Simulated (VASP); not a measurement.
# InP: training a machine-learned force field on the fly

InP, F-43m (no. 216), 32 atoms in the cell. PBE, on-the-fly training of a machine-learned force field; PAW potentials In, P (PBE set).

Ensemble: NpT.

## Input

INCAR.step1:
```
SYSTEM = InP
GGA = PE
PREC = Normal
ENCUT = 340
EDIFF = 1E-5
NELM = 60
ALGO = Fast
LREAL = Auto
LASPH = .TRUE.
ISMEAR = -1
SIGMA = 0.092
ISYM = 0
LWAVE = .FALSE.
LCHARG = .FALSE.
IBRION = 0
NSW = 3000
POTIM = 2.0
TEBEG = 320
TEEND = 1388
MDALGO = 3
ISIF = 3
LANGEVIN_GAMMA = 10 10
LANGEVIN_GAMMA_L = 10
PMASS = 100
RANDOM_SEED = 459148 0 0
ML_LMLFF = .TRUE.
ML_MODE = train
KPAR = 4
NCORE = 2
```

INCAR.step2, as INCAR.step1 but for:
```
- NSW = 3000
- TEBEG = 320
- TEEND = 1388
+ NSW = 1500
+ TEBEG = 2536
+ TEEND = 2536
```

INCAR.step3, as INCAR.step2 but for:
```
- NSW = 1500
- TEEND = 2536
+ NSW = 3000
+ TEEND = 1268
```

INCAR.step4:
```
SYSTEM = InP
GGA = PE
PREC = Normal
ENCUT = 340
EDIFF = 1E-5
NELM = 60
ALGO = Fast
LREAL = Auto
LASPH = .TRUE.
ISMEAR = -1
SIGMA = 0.092
ISYM = 0
LWAVE = .FALSE.
LCHARG = .FALSE.
ML_LMLFF = .TRUE.
ML_MODE = refit
KPAR = 4
NCORE = 2
```

KPOINTS:
```
k-points
0
Monkhorst-Pack
  2 2 2
```

ICONST:
```
LA 1 2 0
LA 1 3 0
LA 2 3 0
LR 1 0
LR 2 0
LR 3 0
S 1 0 0 0 0 0 0
S 0 1 0 0 0 0 0
S 0 0 1 0 0 0 0
S 0 0 0 1 -1 0 0
S 0 0 0 2 0 -1 0
```

POSCAR.step1:
```
InP
1.0
    0.0000000000      5.8610000000      5.8610000000
    5.8610000000      0.0000000000      5.8610000000
   11.7220000000     11.7220000000      0.0000000000
In P
16 16
Direct
    0.0000000000      0.0000000000      0.0000000000
    0.0000000000      0.0000000000      0.2500000000
    0.0000000000      0.0000000000      0.5000000000
    0.0000000000      0.0000000000      0.7500000000
    0.0000000000      0.5000000000      0.0000000000
    0.0000000000      0.5000000000      0.2500000000
    0.0000000000      0.5000000000      0.5000000000
    0.0000000000      0.5000000000      0.7500000000
    0.5000000000      0.0000000000      0.0000000000
    0.5000000000      0.0000000000      0.2500000000
    0.5000000000      0.0000000000      0.5000000000
    0.5000000000      0.0000000000      0.7500000000
    0.5000000000      0.5000000000      0.0000000000
    0.5000000000      0.5000000000      0.2500000000
    0.5000000000      0.5000000000      0.5000000000
    0.5000000000      0.5000000000      0.7500000000
    0.3750000000      0.3750000000      0.1875000000
    0.3750000000      0.3750000000      0.4375000000
    0.3750000000      0.3750000000      0.6875000000
    0.3750000000      0.3750000000      0.9375000000
    0.3750000000      0.8750000000      0.1875000000
    0.3750000000      0.8750000000      0.4375000000
    0.3750000000      0.8750000000      0.6875000000
    0.3750000000      0.8750000000      0.9375000000
    0.8750000000      0.3750000000      0.1875000000
    0.8750000000      0.3750000000      0.4375000000
    0.8750000000      0.3750000000      0.6875000000
    0.8750000000      0.3750000000      0.9375000000
    0.8750000000      0.8750000000      0.1875000000
    0.8750000000      0.8750000000      0.4375000000
    0.8750000000      0.8750000000      0.6875000000
    0.8750000000      0.8750000000      0.9375000000
```

Commands (each step's output is kept before the next begins):
```
cat potpaw_PBE.64/In/POTCAR potpaw_PBE.64/P/POTCAR > POTCAR
cp INCAR.step1 INCAR
cp POSCAR.step1 POSCAR
mpirun -np 8 vasp_std > vasp.out
cp ML_ABN ../ML_AB1
cp ML_ABN ML_AB
cp INCAR.step2 INCAR
mpirun -np 8 vasp_std > vasp.out
cp ML_ABN ../ML_AB1
cp CONTCAR POSCAR
cp ML_ABN ML_AB
cp INCAR.step3 INCAR
mpirun -np 8 vasp_std > vasp.out
cp ML_ABN ../ML_AB1
cp ML_FFN ../ML_FFB
cp ML_ABN ML_AB
cp INCAR.step4 INCAR
mpirun -np 8 vasp_std > vasp.out
cp ML_FFN ../ML_FF
```

## Result

- Force error on the training data (eV/Å): 0.0461
- Energy error on the training data (eV/atom): 0.00485
- Steps with first-principles forces: 223
- Steps in all: 1749

Stages of the training:

| From (K) | To (K) | Steps | With first-principles forces | Force error (eV/Å) |
|---|---|---|---|---|
| 320 | 1388 | 1049 | 88 | 0.0176 |
| 2536 | 2536 | 333 | 70 | 0.0330 |
| 2536 | 1268 | 367 | 65 | 0.0496 |

ICONST holds the cell's shape from the second stage on; the first runs without it.

Its time limit ended the stage from 320 to 1388 K at step 1049 of 3000, near 693 K.

Its time limit ended the stage from 2536 to 2536 K at step 333 of 1500, near 2536 K.

Its time limit ended the stage from 2536 to 1268 K at step 367 of 3000, near 2381 K.

The force field was trained in 1749 steps, 223 of them with a first-principles calculation.

VASP 6.6.1 took 13621 s on 8 cores (Intel Xeon Platinum 8488C (Sapphire Rapids)), a shared host.
